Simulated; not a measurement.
**FeSi2 (P4/mmm): electronic heat capacity from the density of states**

Theory: DFT r2SCAN, scalar-relativistic, plane waves, PAW.

Settings: cutoff 500 eV, Γ-centred mesh 16×16×8 on the computed 3-atom cell, Gaussian smearing of 0.10 eV; collinear spin from starting moments 0.18 0 0 μB.

Relaxed cell: P4/mmm, a = 2.682 Å, b = 2.682 Å, c = 5.104 Å, α = 90.00°, β = 90.00°, γ = 90.00°, 3 atoms in the primitive cell. Whether it is the stable form of this composition wasn't checked.

The density of states at the Fermi level is 1.125 states/eV in the cell of 3 atoms (1 formula unit; both spins, tetrahedra on a 24×24×12 mesh). The run ends with a moment of 0.13 μB a cell (largest on a site 0.16 μB), and the figure is for this state; a paramagnetic sample can have a quite different one.

Task: What Sommerfeld coefficient does this give?

Result: Per formula unit N(E_F) = 1.125 states/eV. γ = (π²/3) k_B² N(E_F) N_A = 2.357 mJ/(mol K²) per state/eV, so γ = 2.7 mJ/(mol K²), a mole of formula units. This is the bare band result: a measured γ of the same phase and magnetic order is as a rule larger by a factor 1 + λ from phonons and spin fluctuations. N(E_F) at one energy is sensitive to the mesh where the density of states has sharp peaks.

The state reached may not be the lowest one.

Only this magnetic start was tried.

Cost: 1 run of about 3.9 core-minutes, on Intel Xeon Processor @ 2.50GHz (Skylake/Cascade Lake) (shared hosts).